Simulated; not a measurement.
AlP: from supercell energies to defect levels (Si on the Al site)

All numbers below come from an electronic-structure code, DFT PBE, scalar-relativistic, plane waves, PAW. (420 eV cutoff, 3×3×3 k-mesh, Gaussian smearing of 0.01 eV, collinear spin in charge 0 alone)

Host crystal, relaxed:

```
Al P
1.0
     0.00000    2.75367    2.75367
     2.75367    0.00000    2.75367
     2.75367    2.75367    0.00000
Al P
1 1
Direct
  0.00000 0.00000 0.00000
  0.75000 0.75000 0.75000
```

The Si on the Al site was set at (0.000, 0.000, 0.000) of the host cell, in a supercell of 16 sites (334 Å³), relaxed at fixed cell in each charge q. The host's Kohn–Sham gap is 1.63 eV and its static dielectric constant 10.4 (mean). For each charge: the supercell's free energy over the neutral one with q electrons exchanged at the valence band top, F(q) − F(0) + qE_v; the image-charge term; and the term that aligns the potential far from the defect with the host's.

| q | F(q) − F(0) + qE_v (eV) | image charge (eV) | alignment (eV) |
| --- | --- | --- | --- |
| +1 | -1.656 | 0.289 | 0.082 |
| 0 | 0.000 | 0.000 | 0.000 |
| -1 | 2.096 | 0.289 | -0.094 |

Q: Add the terms and find the levels between neighbouring charges, ε(q/q′) = [A(q′) − A(q)]/(q − q′), with and without the two corrections.

A: A(q): -1.285 eV for +1, 0.000 eV for 0, 2.291 eV for -1.
| level | corrected (eV over E_v) | uncorrected (eV) |
| --- | --- | --- |
| (+1/0) | 1.29 | 1.66 |
| (0/-1) | 2.29 | 2.10 |

As a check, a point charge in a simple cubic cell of this volume has q²αe²/(2εL) = 0.284 q² eV (e² = 14.40 eV Å, α = 2.837, L = 6.94 Å); the shape of the real cell can change it somewhat. The term grows as q², so it pushes donor levels down and acceptor levels up. The program doubts the alignment for q = +1, -1, so levels beside it are uncertain by about that term.

Q: Which of these charges is lowest with the Fermi level at the valence band top, at mid-gap and at the conduction band bottom?

A: The line A(q) + qE_F that lies lowest gives the charge: +1 at E_F = 0.00 eV, +1 at E_F = 0.82 eV, 0 at E_F = 1.63 eV. (0/-1) falls outside this Kohn–Sham gap, so the change of charge isn't reached within it; the real gap is usually wider and may hold a localised level, while a level that comes from a carrier in the host's bands only marks the band edge and moves with it. In charge 0, -1 the cell has partly filled levels, from a carrier spread over the host's bands, a defect level that the small cell broadens into a band, or a degenerate defect level that the symmetric start can't split, so the levels beside it are doubtful. In charge -1 the extra carrier may sit in the host's bands, sampled away from their edge; a term of -0.56 eV would put the level beside it at that edge (it also undoes corrections that don't apply to a spread carrier) and isn't included above. Charges beyond those computed could lie lower near the band edges.

Q: The neutral defect forms at 1.64 eV with atoms taken from and returned to the elements. What are the formation energies at those three Fermi levels, and what share of sites would hold the defect at 1200 K with E_F at mid-gap, if the host still stood at that temperature?

A: E_f = E_f(0) + A(q) + qE_F = 0.35, 1.17, 1.64 eV. In the dilute limit the share is exp(−E_f/k_BT) = exp(−1.168/0.1034) = 1.2×10⁻⁵, leaving out degeneracy and vibrational entropy. Both elements stand at their elemental potentials, a limit that the host or competing compounds often put out of reach. The small cell and the narrow Kohn–Sham gap leave errors of tenths of an eV or more, which change the share by orders of magnitude.

Silicon brings one more valence electron than the aluminium it replaces. Three of its four valence electrons suffice for its bonds to phosphorus, so the fourth is only weakly bound, and the preference for +1 at the valence band top and at mid-gap fits this donor character. The formation energy of the positive state rises with the Fermi level, so the donor forms most easily where its electron can fill a hole, the usual origin of compensation in p-type material.

The corrected (+1/0) level at 1.29 eV looks deeper than expected for a simple substitutional donor, but this is probably no real binding energy. If the neutral cell's electron is spread out, that cell resembles the ionised donor plus a nearly uniform background, and correcting only the +1 state lowers the level artificially. The uncorrected 1.66 eV, close to the conduction band edge, suggests the same. Whether silicon gives net n-type doping also depends on silicon on the phosphorus site, an acceptor, and on off-centre DX-type configurations, neither of which is examined.

Run times: 7 of the runs behind this took 1.4 to 16 s of wall time each (median 5.6 s), on 1 to 4 threads of Arm Neoverse V1 or Arm Neoverse V2 (where recorded). Among them: PBE single point, 2.6 s on 4 threads; PBE relaxation (3 runs), 6.7 to 16 s each on 4 threads. Launch command of the longest: `dft run input.yaml --threads 4 --pin off --max-ram 10240MiB --backend cpu --events-out ev --progress --plain --runs-dir out`. Each time covers all that its run computed. Some machines were shared, and the program was a development build.
